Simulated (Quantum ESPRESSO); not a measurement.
## LaSb under changes of volume

One of the cells (34.170 Å³/atom); the others are scaled copies at fixed shape and fractional positions:

```xyz
2
Lattice="0.0000 3.2450 3.2450 3.2450 0.0000 3.2450 3.2450 3.2450 0.0000" Properties=species:S:1:pos:R:3 pbc="T T T"
La    0.0000    0.0000    0.0000
Sb    3.2450    3.2450    3.2450
```

* Program: Quantum ESPRESSO 7.5
* Functional: PBEsol
* Potentials or basis: GBRV 1.5 PBEsol
* Cutoff: 612 eV
* Density cutoff: 4898 eV
* k mesh: 7 × 7 × 7
* Occupations: fermi-dirac, width 0.05 eV
* Spin: no spin polarisation

| volume (Å³/atom) | energy over the lowest point (meV/atom) | pressure (GPa) |
| --- | --- | --- |
| 32.120 | ? | ? |
| 32.803 | 3.61 | 1.4 |
| 33.487 | 0.00 | 0.1 |
| 34.170 | 1.55 | -1.0 |
| 34.853 | 7.73 | -2.1 |
| 35.537 | 18.05 | -3.0 |
| 36.220 | 32.11 | -3.8 |

Task: What does the run at 32.120 Å³/atom give?

Result: Energy over the lowest point 12.93 meV/atom; pressure 2.8 GPa.

Worked out: A Birch-Murnaghan fit of order 3 (a polynomial in V^(-2/3)) to the other rows has its minimum at 33.61 Å³/atom with B0 = V·E''(V) = 58 GPa and B' = 4.3. It gives 12.95 meV/atom at 32.120 Å³/atom, against the run's 12.93, and -dE/dV = 2.9 GPa, against 2.8.

Energies are extrapolated to zero smearing.

Run times: 7 timed runs behind this (PBEsol single point; inputs of 2 atoms) took 24 to 27 s of wall time each (median 25 s), on 2 MPI ranks of Arm Neoverse V1. Launch command: `OMP_NUM_THREADS=1 mpirun -n 2 pw.x -nk 2 -in pw.in > pw.out`. The hosts were shared with other jobs.
